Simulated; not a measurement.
The system is Yb.

```
Yb
1.0
     3.87990    0.00000    0.00000
    -1.93995    3.36009    0.00000
     0.00000    0.00000    6.38590
Yb
2
Direct
  0.66667 0.33333 0.75000
  0.33333 0.66667 0.25000
```

This isn't the form of Yb at room conditions, which is fcc.

| Property | Result |
| --- | --- |
| Program | unnamed code |
| Task | relaxation of cell and atoms |
| Functional | PBE |
| Potentials or basis | all-electron LAPW, relativistic spinors |
| Basis error allowed | 0.001 eV/atom |
| k mesh | 6 × 6 × 3 |
| Occupations | fermi-dirac, width 0.05 eV |
| Spin | non-collinear spin, ferromagnetic start, spin-orbit coupling |
| Starting moments | [[0.707, 0.707, 0.0], [0.707, 0.707, 0.0]] μB |

At the start: volume 41.63 Å³/atom.

Q: How do energy, volume and symmetry change on relaxing?

A: Over 4 steps the energy falls by 82.3 meV/atom and the volume is 33.72 Å³/atom (-19.0 %); space group P6_3/mmc (No. 194, to 0.05 Å); moment 0.00 μB per cell.

The path:
```tsv
step	energy change (eV)	largest force (eV/Å)	volume (Å³)
1	0.0000	0.0000	83.25
2	-0.0947	0.0000	77.04
3	-0.1647	0.0000	67.44
4	-0.1647	0.0000	67.44
```

Final structure:
```
Yb
1.0
     3.62989    0.00000    0.00000
    -1.81495    3.14358    0.00000
     0.00000    0.00000    5.91047
Yb
2
Cartesian
  1.8149 1.0479 4.4329
  0.0000 2.0957 1.4776
```

Caveat: the k mesh is thin for a metal, which can move the energy by tens of meV per atom; the magnetic state may not be the lowest; an open f shell can end in a state above the lowest; the volume moved by over 15 %; the starting moments weren't kept.

The PBE cell relaxation with spin-orbit coupling behind this (2 atoms in its input) took 12 min of wall time on 2 threads of Arm Neoverse V2, with a peak memory of 0.94 GiB. Command: `dft run input.yaml --threads 2 --pin off --max-ram 6144MiB --backend cpu --events-out ev --progress --plain --runs-dir out`. The host was shared with other jobs. The program was a development build.
